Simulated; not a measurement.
**CdP2, relaxed**

Wanted: the geometry at rest of CdP2 (a database entry, slightly rescaled), relaxing cell and atoms, and its electronic structure there.

Method: DFT, r2SCAN, no spin polarisation, plane waves, PAW.

## (1) The system as given

It takes space group Pna2_1 (No. 33, orthorhombic). Conventional cell: a = 9.833 Å, b = 5.371 Å, c = 5.136 Å, α = 90.00°, β = 90.00°, γ = 90.00°. P (site symmetry 1) has 2 P at 2.04 to 2.37 Å and 2 Cd at 2.48 to 2.61 Å as nearest neighbours. P (site symmetry 1) is surrounded by 2 P at 2.04 to 2.37 Å and 2 Cd at 2.51 to 2.56 Å. Cd (site symmetry 1) has 4 P at 2.48 to 2.61 Å as nearest neighbours.

Symmetry-reduced, conventional setting; the input below types the cell that was run:

```cif
data_structure
_symmetry_space_group_name_H-M 'Pna2_1'
_symmetry_Int_Tables_number 33
_cell_length_a 9.8327
_cell_length_b 5.3713
_cell_length_c 5.1359
_cell_angle_alpha 90.000
_cell_angle_beta 90.000
_cell_angle_gamma 90.000
_cell_volume 271.25
loop_
_atom_site_label
_atom_site_type_symbol
_atom_site_symmetry_multiplicity
_atom_site_Wyckoff_symbol
_atom_site_fract_x
_atom_site_fract_y
_atom_site_fract_z
_atom_site_occupancy
P1 P 4 a 0.99260 0.26970 0.93240 1
P2 P 4 a 0.11860 0.44580 0.58500 1
Cd1 Cd 4 a 0.15290 0.10160 0.26060 1
```

The first density is read from a saved solution for the starting cell.

## (2) The walk to rest

File input.yaml:

```yaml
crystal:
  lattice:
    - [9.832736, 0.0, 0.0]
    - [0.0, 5.371256, 0.0]
    - [0.0, 0.0, 5.135866]
  atoms:
    - { symbol: P, position: [0.9926, 0.2697, 0.9324] }
    - { symbol: P, position: [0.0074, 0.7303, 0.4324] }
    - { symbol: P, position: [0.5074, 0.7697, 0.4324] }
    - { symbol: P, position: [0.4926, 0.2303, 0.9324] }
    - { symbol: P, position: [0.1186, 0.4458, 0.585] }
    - { symbol: P, position: [0.8814, 0.5542, 0.085] }
    - { symbol: P, position: [0.3814, 0.9458, 0.085] }
    - { symbol: P, position: [0.6186, 0.0542, 0.585] }
    - { symbol: Cd, position: [0.1529, 0.1016, 0.2606] }
    - { symbol: Cd, position: [0.8471, 0.8984, 0.7606] }
    - { symbol: Cd, position: [0.3471, 0.6016, 0.7606] }
    - { symbol: Cd, position: [0.6529, 0.3984, 0.2606] }
  symmetry: { tolerance: 0.0003 }
kpoints:
  mp_grid: { grid: [3, 5, 5], shift: [0, 0, 0] }
magnetization:
  spin_polarized: false
scf:
  occupations: { method: fermi_dirac, width: 0.0296 }
  lower_state_search: "off"
hamiltonian:
  pseudopotentials: { kind: paw }
  xc: r2scan
basis:
  ecutwfc: 500
  fft_grid_basis: typed
relax:
  max_steps: 60
  cell: { p_target: 0.0 }
output:
  forces: true
  stress: true
  eigenvalues: true
  bader: true
  populations: true
  elf: true
  write_potential: true
  volumetric_format: npy
  dos:
    e_range: [-12, 8]
    de: 0.05
    projected: { site_lists: { Cd: [Cd], P: [P] } }
  write_density: true
checkpoint:
  read: saved_state
```

Command:

```bash
> dft run input.yaml --threads 2 --pin off --max-ram 3584MiB --backend cpu --events-out ev --progress --plain --runs-dir out
```

The log of the run (excerpt; [...] marks lines left out):

```text
Warning: RAYON_NUM_THREADS=2 ignored (pool sized by the plan → 2); use --threads N
[...]
Pseudopotentials: kind: paw
Pseudopotential: P, paw, valence charge 5, recommended cutoff 500 eV (meta_gga), P.paw
Pseudopotential: Cd, paw, valence charge 20, recommended cutoff 500 eV (meta_gga), Cd.paw
Functional definition: r2SCAN
[...]
Crystal: 12 atoms, lattice volume = 271.246 Å³
Basis set: ecut = 500 eV, 6903 PW (Γ), exchange–correlation on 288×160×160 points (64 copies of the dense FFT grid, shifted against one another)
Bands: 72, of which v1, the nominal top of the filled ones, is band 60 counted from 1 (59 counted from 0)
Symmetry: 4 space group operations
Space group: Pna21 (ITA 33), of the structure as read, at distance tolerance 1.9e-3 Å
k-points: 18 of 75 (time reversal used)
[...]
SCF iter   1: F=-39147.429150 eV  HF=-39147.427749 eV  |F-HF|=1.40e-3  |Δ(HF+E_count)|=         —  Δρ=4.95e-4  dr2=6.81e-4  dr2_τ=2.44e-4  ethr=6.35e-7  ⟨swp⟩=4.1  Hψ=9851  notcnv=0
[...]
relax step   1: F+E_penalty+E_count = -39147.42944011 eV  Δ(F+E_penalty+E_count) = +0.000e0 eV  max|allowed force component| = 1.919e0 eV/Å  Δτ_max = 0.0000 Å  P = +4.153 GPa  Ω = 271.246 Å³  (5 SCF iters, dr2 threshold 1.00e-7 eV, accepted)
[...]
relax step   4: F+E_penalty+E_count = -39148.46371594 eV  Δ(F+E_penalty+E_count) = -4.791e-2 eV  max|allowed force component| = 7.384e-2 eV/Å  Δτ_max = 0.0226 Å  P = -0.162 GPa  Ω = 281.211 Å³  energy of the carried Pulay correction = -2.381e-3 eV  (6 SCF iters, dr2 threshold 1.20e-6 eV, accepted)
[...]
relax step   5: F+E_penalty+E_count = -39148.46556249 eV  Δ(F+E_penalty+E_count) = -1.847e-3 eV  max|allowed force component| = 2.202e-2 eV/Å  Δτ_max = 0.0136 Å  P = -0.021 GPa  Ω = 280.631 Å³  energy of the carried Pulay correction = -2.245e-3 eV  (6 SCF iters, dr2 threshold 3.41e-7 eV, accepted)
[...]
```

## (3) The log goes on

Output, continued:

```text
iter 1 solved again at ethr=4.99e-7 eV; its pass at ethr=3.10e-3 eV (dr2=5.99e-4 eV) is discarded
SCF iter   1: F=-39148.465467 eV  HF=-39148.443565 eV  |F-HF|=2.19e-2  |Δ(HF+E_count)|=         —  Δρ=6.31e-4  dr2=6.63e-4  dr2_τ=3.95e-2  ethr=4.99e-7  ⟨swp⟩=3.3  Hψ=6197  notcnv=0
preconditioner: auto → Resta (q_TF=auto, 2.368 Å⁻¹)  ε∞=5.0  [insulator: Δε(μ)=1.718 eV  Ē_g=10.412 eV  σ=0.030 eV  W_gap=1.00  n_scr=56 (ndim 8)  ℏωp=20.8 eV  f_vac=0.078  D(μ)=0.00/eV (n_scr^D=0)  ε∞_Penn≈5.0]
SCF iter   2: F=-39148.466957 eV  HF=-39148.466908 eV  |F-HF|=4.86e-5  |Δ(HF+E_count)|=   2.33e-2  Δρ=3.11e-4  dr2=1.77e-4  dr2_τ=2.29e-5  ethr=4.99e-7  ⟨swp⟩=3.1  Hψ=2960  notcnv=0
SCF iter   3: F=-39148.466977 eV  HF=-39148.466951 eV  |F-HF|=2.59e-5  |Δ(HF+E_count)|=   4.30e-5  Δρ=2.02e-4  dr2=7.89e-5  dr2_τ=5.82e-6  ethr=1.47e-7  ⟨swp⟩=1.8  Hψ=1496  notcnv=0
SCF iter   4: F=-39148.466973 eV  HF=-39148.466973 eV  |F-HF|=5.75e-7  |Δ(HF+E_count)|=   2.18e-5  Δρ=2.31e-5  dr2=1.23e-6  dr2_τ=1.15e-7  ethr=6.58e-8  ⟨swp⟩=2.0  Hψ=2052  notcnv=0
SCF iter   5: F=-39148.466973 eV  HF=-39148.466973 eV  |F-HF|=6.07e-8  |Δ(HF+E_count)|=   4.96e-7  Δρ=8.52e-6  dr2=2.05e-7  dr2_τ=8.81e-9  ethr=1.03e-9  ⟨swp⟩=2.0  Hψ=2106  notcnv=0
SCF iter   6: F=-39148.466973 eV  HF=-39148.466973 eV  |F-HF|=4.58e-10  |Δ(HF+E_count)|=   1.01e-7  Δρ=3.24e-6  dr2=2.59e-8  dr2_τ=1.85e-9  ethr=9.13e-11  ⟨swp⟩=12.8  Hψ=9696  notcnv=0
SCF 6 converged in 6 iterations: F = -39148.466973 eV  dr2 = 2.59e-8
relax step   6: F+E_penalty+E_count = -39148.46697339 eV  Δ(F+E_penalty+E_count) = -1.411e-3 eV  max|allowed force component| = 4.752e-3 eV/Å  Δτ_max = 0.0081 Å  P = -0.008 GPa  Ω = 280.678 Å³  energy of the carried Pulay correction = -2.256e-3 eV  (6 SCF iters, dr2 threshold 1.10e-7 eV, accepted)
Basis set: ecut = 500 eV, 7133 PW (Γ), exchange–correlation on 300×160×160 points (64 copies of the dense FFT grid, shifted against one another)
Initial wavefunctions: pseudopotential atomic-orbital guess (no wavefunctions were taken with the density)
iter 1 solved again at ethr=1.98e-7 eV; its pass at ethr=3.10e-3 eV (dr2=2.38e-4 eV) is discarded
SCF iter   1: F=-39148.469574 eV  HF=-39148.469571 eV  |F-HF|=3.44e-6  |Δ(HF+E_count)|=         —  Δρ=5.37e-5  dr2=1.04e-6  dr2_τ=1.19e-5  ethr=1.98e-7  ⟨swp⟩=4.3  Hψ=9892  notcnv=0
SCF iter   2: F=-39148.469372 eV  HF=-39148.469371 eV  |F-HF|=7.26e-7  |Δ(HF+E_count)|=   1.99e-4  Δρ=2.73e-5  dr2=2.67e-7  dr2_τ=2.64e-7  ethr=8.69e-10  ⟨swp⟩=3.0  Hψ=2698  notcnv=0
SCF iter   3: F=-39148.469372 eV  HF=-39148.469372 eV  |F-HF|=5.91e-9  |Δ(HF+E_count)|=   7.59e-7  Δρ=3.27e-6  dr2=9.74e-9  dr2_τ=5.44e-9  ethr=2.22e-10  ⟨swp⟩=2.0  Hψ=2304  notcnv=0
SCF iter   4: F=-39148.469372 eV  HF=-39148.469372 eV  |F-HF|=5.46e-10  |Δ(HF+E_count)|=   7.95e-9  Δρ=6.47e-7  dr2=8.75e-10  dr2_τ=1.53e-10  ethr=8.12e-12  ⟨swp⟩=2.0  Hψ=2304  notcnv=0
SCF iter   5: F=-39148.469372 eV  HF=-39148.469372 eV  |F-HF|=4.37e-11  |Δ(HF+E_count)|=  6.26e-10  Δρ=1.50e-7  dr2=7.14e-11  dr2_τ=2.85e-11  ethr=1.00e-12  ⟨swp⟩=10.0  Hψ=7679  notcnv=0
SCF 7 converged in 5 iterations: F = -39148.469372 eV  dr2 = 7.14e-11
relax step   7: F+E_penalty+E_count = -39148.46937216 eV  Δ(F+E_penalty+E_count) = -2.399e-3 eV  max|allowed force component| = 4.751e-3 eV/Å  Δτ_max = 0.0000 Å  P = -0.003 GPa  Ω = 280.678 Å³  stress off target by 1.69e-2 GPa  SCF on the basis re-selected at this cell (its energy is not comparable with the rows above)  (5 SCF iters)
basis re-selected at this cell: Δ(F+E_penalty+E_count) = -2.399e-3 eV, ΔP = +0.005 GPa vs the last step (what re-selecting the basis moved, of the pressure what is left beyond the Pulay correction that the steps carried, after the strain that the cell walked since its last selection, with what the two solves' SCF thresholds leave and, on support functions, any second-order correction that the steps lacked; it is no measure of the basis error at this ecutwfc). The dense FFT grid was sized anew with the basis: this SCF ran on 75×40×40 points, the steps before it on 72×40×40, so part of this shift can come from that change (see relax.cell in the input reference). This SCF's stress stands 1.69e-2 GPa from its target on what of the cell is left free (relax.cell.stress_tol is 5.00e-2 GPa) and its largest allowed force component is 4.75e-3 eV/Å (relax.f_tol is 1.00e-2 eV/Å): within both
SCF converged after 5 iterations
Free energy (F): -39148.469372 eV
Harris-Foulkes:  -39148.469372 eV  (|F-HF|=4.37e-11)
Internal energy: -39148.469372 eV  (E = F + TS)
E sigma→0 (E₀):  -39148.469372 eV
Fermi energy:    7.919872 eV
--- Per-component energies (eV) ---
  E_band       = -2148.602372
  E_kinetic    = 2582.563501
  E_local      = -17150.677133  (includes V_loc(G=0)·N_el)
  E_nonlocal   = 398.791222
  E_hartree    = 7866.842013
  E_xc         = -1142.356308
  E_vxc        = -1508.675934  (∫ρ·V_xc dr)
  E_paw        = -21025.050079  (= ΣΔE_a)
  E_vpaw       = -2298.348935  (= ΣTr[D̂ρ^β])
  E_aug_tail   = 0.000027  (compensation charges beyond the density's cutoff)
  E_vtau       = 94.060632  (kinetic-family band-sum trace: ∫τ·v_τ [+ j·A + Jᵃ·Aᵃ] dr)
  E_ewald      = -10675.596794
  E_core_change = -2.985820  (= ΣΔE_core)
  E_smearing   = -0.000000  (= −TS)
  E_closure    = -0.000000  (closes the sum)
  Σ components = -39148.469372   (vs F -39148.469372, Δ=0.00e0)
--- Forces (eV/Å), atoms counted from 1 ---
  atom   1  P     -0.00329761    -0.00109156     0.00005238
  atom   2  P      0.00329761     0.00109156     0.00005238
  atom   3  P      0.00329761    -0.00109156     0.00005238
  atom   4  P     -0.00329761     0.00109156     0.00005238
  atom   5  P      0.00425964    -0.00475141    -0.00190036
  atom   6  P     -0.00425964     0.00475141    -0.00190036
  atom   7  P     -0.00425964    -0.00475141    -0.00190036
  atom   8  P      0.00425964     0.00475141    -0.00190036
  atom   9  Cd    -0.00169737    -0.00396643     0.00184814
  atom  10  Cd     0.00169737     0.00396643     0.00184814
  atom  11  Cd     0.00169737    -0.00396643     0.00184814
  atom  12  Cd    -0.00169737     0.00396643     0.00184814
  max |Σ_I F_I| component: 6.57e-7 eV/Å
--- Stress (GPa, compression-positive) ---
        0.009103       0.000000      -0.000000
        0.000000      -0.016889       0.000000
       -0.000000       0.000000      -0.001311
  P = ⅓ Tr σ = -0.0030 GPa (-0.030 kbar)
--- Band table (eV; the first three rows and the last of 18) ---
  k-point 0: bands = ["-97.8549", "-97.8549", "-97.8549", "-97.8549", "-58.0111", "-58.0110", "-58.0110", "-58.0109", "-57.9960", "-57.9959", "-57.9958", "-57.9958", "-57.9891", "-57.9891", "-57.9890", "-57.9889", "-6.8963", "-6.7116", "-4.2604", "-4.0701", "-3.9084", "-3.8876", "-2.0480", "-1.8268", "-1.5328", "-1.5272", "-1.4570", "-1.4499", "-1.4197", "-1.4166", "-1.3813", "-1.3759", "-1.3678", "-1.2629", "-1.2628", "-1.2608", "-1.2083", "-1.1836", "-1.1751", "-1.0393", "-0.9712", "-0.9120", "0.4136", "1.2718", "1.8170", "1.8539", "2.1819", "2.4985", "2.6389", "3.6318", "3.8959", "4.4119", "4.6070", "4.9520", "5.4947", "5.6614", "5.7434", "6.0289", "6.7594", "6.9572", "8.9520", "9.1103", "9.2105", "9.4435", "9.7293", "9.7814", "10.2063", "10.7233", "10.7951", "11.5100", "11.7513", "11.9755"]
  k-point 1: bands = ["-97.8549", "-97.8549", "-97.8549", "-97.8549", "-58.0111", "-58.0110", "-58.0110", "-58.0110", "-57.9960", "-57.9959", "-57.9959", "-57.9958", "-57.9891", "-57.9891", "-57.9890", "-57.9890", "-6.7450", "-6.5719", "-4.8527", "-4.8285", "-3.3388", "-3.1954", "-2.0873", "-1.9241", "-1.5152", "-1.5078", "-1.4707", "-1.4358", "-1.4258", "-1.4090", "-1.4049", "-1.3533", "-1.3351", "-1.2672", "-1.2595", "-1.2511", "-1.2161", "-1.1935", "-1.1800", "-1.1126", "-0.9317", "-0.8608", "0.1443", "0.8500", "1.9069", "2.0507", "2.2653", "2.7845", "2.8277", "3.5289", "4.0304", "4.2591", "4.6508", "4.7352", "4.9873", "5.3220", "5.3957", "6.3928", "6.6764", "7.0752", "9.2470", "9.3932", "9.4389", "9.5091", "10.2340", "10.3115", "10.3863", "11.0039", "11.3831", "11.3901", "11.6179", "11.9256"]
  k-point 2: bands = ["-97.8549", "-97.8549", "-97.8549", "-97.8549", "-58.0111", "-58.0110", "-58.0110", "-58.0110", "-57.9959", "-57.9959", "-57.9959", "-57.9959", "-57.9891", "-57.9891", "-57.9890", "-57.9890", "-6.3080", "-6.1713", "-5.6386", "-5.5665", "-2.6830", "-2.5880", "-2.2359", "-2.1945", "-1.5080", "-1.4942", "-1.4683", "-1.4293", "-1.4274", "-1.4083", "-1.3905", "-1.3542", "-1.2798", "-1.2596", "-1.2591", "-1.2550", "-1.2275", "-1.2138", "-1.1771", "-1.1765", "-0.8627", "-0.5160", "-0.4502", "0.1077", "2.2504", "2.5487", "2.5671", "3.0885", "3.1638", "3.4213", "3.5504", "3.5728", "4.1310", "4.2936", "4.8705", "5.3337", "5.9487", "6.4906", "6.7407", "6.7426", "9.2986", "9.6270", "9.6435", "10.0793", "10.8670", "10.8967", "11.0659", "11.0907", "11.4052", "11.6716", "11.7892", "11.9895"]
  k-point 17: bands = ["-97.8549", "-97.8549", "-97.8549", "-97.8549", "-58.0111", "-58.0111", "-58.0110", "-58.0110", "-57.9959", "-57.9959", "-57.9959", "-57.9959", "-57.9891", "-57.9891", "-57.9890", "-57.9890", "-6.1743", "-6.1473", "-5.5897", "-5.5470", "-2.7262", "-2.6228", "-2.2122", "-2.1968", "-1.4892", "-1.4664", "-1.4467", "-1.4381", "-1.3922", "-1.3477", "-1.3283", "-1.2993", "-1.2873", "-1.2695", "-1.2546", "-1.2478", "-1.2181", "-1.2012", "-1.1777", "-1.1530", "-1.0608", "-0.8880", "-0.6347", "-0.2441", "1.4935", "1.9320", "2.3650", "2.6648", "3.1843", "3.3767", "3.8964", "4.2764", "4.8994", "5.1425", "5.5223", "5.8616", "6.1944", "6.5524", "6.7020", "6.7675", "9.3857", "9.6363", "9.9503", "10.5350", "10.6965", "10.7944", "10.9351", "11.2045", "11.4378", "11.6097", "11.8423", "12.0901"]
--- Relaxed structure (6 steps of the walk, 6 accepted, 1 SCFs on fresh bases) ---
  F+E_penalty+E_count = -39148.46937216 eV   max|allowed force component| = 4.751e-3 eV/Å   (the final SCF, on the basis selected at the relaxed cell)
  cell:  # Å, volume = 280.6783 Å³
    - [9.934870180808321, -2.1392396462440022e-32, 3.782172495454603e-17]
    - [-1.1685866258715756e-32, 5.431850077570663, -1.2784537445432622e-32]
    - [1.9755163898980346e-17, -1.2224267693017102e-32, 5.201144747590238]
  atoms:
    - { symbol: P, position: [0.9936372473142041, 0.27366200618617115, 0.9098852638731532] }
    - { symbol: P, position: [0.006362752685796063, 0.7263379938138287, 0.40988526387315355] }
    - { symbol: P, position: [0.506362752685796, 0.7736620061861709, 0.40988526387315355] }
    - { symbol: P, position: [0.4936372473142039, 0.22633799381382882, 0.9098852638731532] }
    - { symbol: P, position: [0.11995293889459438, 0.4414567522475609, 0.6068782034660292] }
    - { symbol: P, position: [0.8800470611054058, 0.5585432477524389, 0.10687820346602915] }
    - { symbol: P, position: [0.3800470611054056, 0.9414567522475605, 0.10687820346602915] }
    - { symbol: P, position: [0.6199529388945945, 0.05854324775243906, 0.6068782034660292] }
    - { symbol: Cd, position: [0.15230722005932107, 0.10143919065884846, 0.2612365326608174] }
    - { symbol: Cd, position: [0.8476927799406789, 0.8985608093411512, 0.7612365326608173] }
    - { symbol: Cd, position: [0.34769277994067893, 0.6014391906588484, 0.7612365326608173] }
    - { symbol: Cd, position: [0.6523072200593211, 0.3985608093411514, 0.2612365326608174] }
--- Löwdin populations: 12 sites ---
  site symbol       q [e]
     0      P      5.4650
     1      P      5.4650
     2      P      5.4650
     3      P      5.4650
     4      P      5.4306
     5      P      5.4306
     6      P      5.4306
     7      P      5.4306
     8     Cd     18.7812
     9     Cd     18.7812
    10     Cd     18.7812
    11     Cd     18.7812
  spilling = 0.010774 (of n_electrons = 120.000000)
--- Bader charges: 12 sites ---
  site symbol  charge [e]  shift [e]
     0      P     -0.3259     0.0014
     1      P     -0.3259     0.0014
     2      P     -0.3259     0.0014
     3      P     -0.3259     0.0014
     4      P     -0.3161     0.0021
     5      P     -0.3161     0.0021
     6      P     -0.3161     0.0021
     7      P     -0.3161     0.0021
     8     Cd      0.6420     0.0035
     9     Cd      0.6420     0.0035
    10     Cd      0.6420     0.0035
    11     Cd      0.6420     0.0035
  estimated error of the sums over rays = 3.4e-4 e
```

Run time: 7 min. Hardware: 2 threads of Arm Neoverse V1, shared host; peak memory 1.2 GiB.

Step by step:

```tsv
step	energy from step 1 (eV/cell)	largest force component (eV/Å)	pressure (GPa)	volume (Å³)
1	0.0000	1.9192	4.15	271.25
2	-0.8658	0.4958	-0.88	284.96
3	-0.9864	0.3680	1.12	277.03
4	-1.0343	0.0738	-0.16	281.21
5	-1.0361	0.0220	-0.02	280.63
6	-1.0375	0.0048	-0.01	280.68
7	-1.0399	0.0048	0.00	280.68
```

Step 1 is the start. Step 7 repeats the geometry before on a plane-wave basis chosen anew for that cell, so the energy can jump there without any move; the table keeps such jumps.

| input's cell | before | after | change |
| --- | --- | --- | --- |
| a (Å) | 9.833 | 9.935 | +1.0 % |
| b (Å) | 5.371 | 5.432 | +1.1 % |
| c (Å) | 5.136 | 5.201 | +1.3 % |
| volume (Å³/atom) | 22.60 | 23.39 | +3.5 % |

The largest move, 0.12 Å, apart from the change of the cell, is shared by several atoms, P1 among them.

## (4) Density of states

States per cell by energy window, from dos.tsv and pdos.tsv (tetrahedra; eV from the Fermi level):

```tsv
from	to	total	Cd s	Cd d	P s	P p
-5.0	-4.5	2.36	0.20	0.09	0.17	1.85
-4.5	-4.0	2.85	0.19	0.12	0.22	2.26
-4.0	-3.5	2.87	0.14	0.13	0.23	2.29
-3.5	-3.0	2.61	0.22	0.09	0.20	2.01
-3.0	-2.5	3.12	0.16	0.09	0.19	2.53
-2.5	-2.0	3.32	0.11	0.10	0.19	2.75
-2.0	-1.5	2.53	0.11	0.07	0.14	2.06
-1.5	-1.0	4.17	0.08	0.11	0.15	3.53
-1.0	-0.5	0.11	0.00	0.00	0.00	0.09
-0.5	0.0	0.00	0.00	0.00	0.00	0.00
0.0	0.5	0.00	0.00	0.00	0.00	0.00
0.5	1.0	0.09	0.01	0.00	0.02	0.04
1.0	1.5	2.00	0.21	0.01	0.41	0.92
1.5	2.0	3.38	0.46	0.02	0.58	1.48
```

On the mesh the valence top lies at -0.84 eV and the conduction bottom at 0.87 eV on this scale.

## (5) Atomic charges

Gathered by element (positive charge: electrons given up): Löwdin charges also hold the electrons that the projection spills.

```tsv
element	atoms	Bader charge (e)	Bader volume (Å³)	Löwdin charge (e)
P	8	-0.33 to -0.32	23.5 to 23.8	-0.46 to -0.43
Cd	4	+0.64	22.9	+1.22
```

The Löwdin projection spills 1.1 % of the electrons and depends on the orbitals chosen; where it disagrees with Bader's partition, neither is an observable.

## (6) Real-space fields

Maps in the plane spanned by b and c at height 0.994 along a (axes of the input's cell), one cell: b runs left to right (16 points from zero), c bottom to top (16 points), 90° apart. Inside the augmentation spheres the fields are the smooth ones.

Valence density. Ten steps from '0' (0.04 e/Å³) to '9' (0.74 e/Å³), finer at the low end (step k begins (100^(k/10) - 1)/99 of the way up):
```
5799569976543223
6799569975432234
5799999864323344
5678999865444455
4457788766566655
4334667777788765
4212456678999986
5200245678999997
5300134579966997
5321113579975997
5332223578999987
4444334578999875
3455666678888754
3567787777776532
4689999887765311
5799999987653212
```

ELF. Ten even steps from '0' (0.00) to '9' (0.88):
```
5994004864321101
4994003642101111
3798457731000111
1588898731011111
1246777532234321
1012355445678852
2000234467889996
4000123468845998
5100111357400599
4100000146400498
3111000147864797
1111111147998874
1123433346887531
1367776655654210
2689888875542100
4898338875432000
```

Atoms within 0.2 Å of the plane, in fractions of b and c: P at (0.27, 0.91), P at (0.73, 0.41).

Along short contacts, where the density is least:

```tsv
contact	length (Å)	minimum at (fraction)	density (e/Å³)	ELF
P1–P6	2.172	none clear	–	–
P5–Cd11	2.553	0.53	0.429	0.30
```

```
fraction  P1–P6  P5–Cd11
     0.2  0.479    0.677
     0.3  0.816    0.806
     0.4  0.856    0.576
     0.5  0.817     0.43
     0.6  0.858    0.597
     0.7  0.819     2.28
     0.8  0.482     8.91
```

(Smooth valence density in e/Å³ at fractions of each contact.)

## (7) Results

| quantity | value |
| --- | --- |
| moves | 5 |
| energy gained | 86.5 meV/atom |
| largest move | 0.12 Å (P) |
| space group (0.01 Å), before / after | Pna2_1 / Pna2_1 |
| cell | a = 9.935 Å, b = 5.432 Å, c = 5.201 Å, α = 90.00°, β = 90.00°, γ = 90.00° |
| volume | 23.39 Å³/atom (+3.5 %) |
| pressure at the end | 0.00 GPa |
| formation energy (elements from separate runs) | -0.20 eV/atom |
| gap (mesh) | 1.72 eV, indirect |
| least direct gap | 1.96 eV |
| Bader charges | P -0.33 to -0.32, Cd +0.64 e |

What this shows: The volume grew by 3.5 %, and the largest move of an atom is 0.12 Å apart from the change of the cell; the energy fell by 86.5 meV per atom. With 4 symmetry operations imposed, the end may be a saddle point towards distortions that break them. It is gapped: 1.72 eV, with the least direct gap at 1.96 eV. A semilocal functional usually gives too small a gap. By Bader's partition Cd gives up most (+0.64 e) and P takes most (-0.32 e). Against the elements' reference phases (P black phosphorus, Cd hcp; separate runs with the same functional) the formation energy is -0.20 eV per atom, a bound cell by that test.
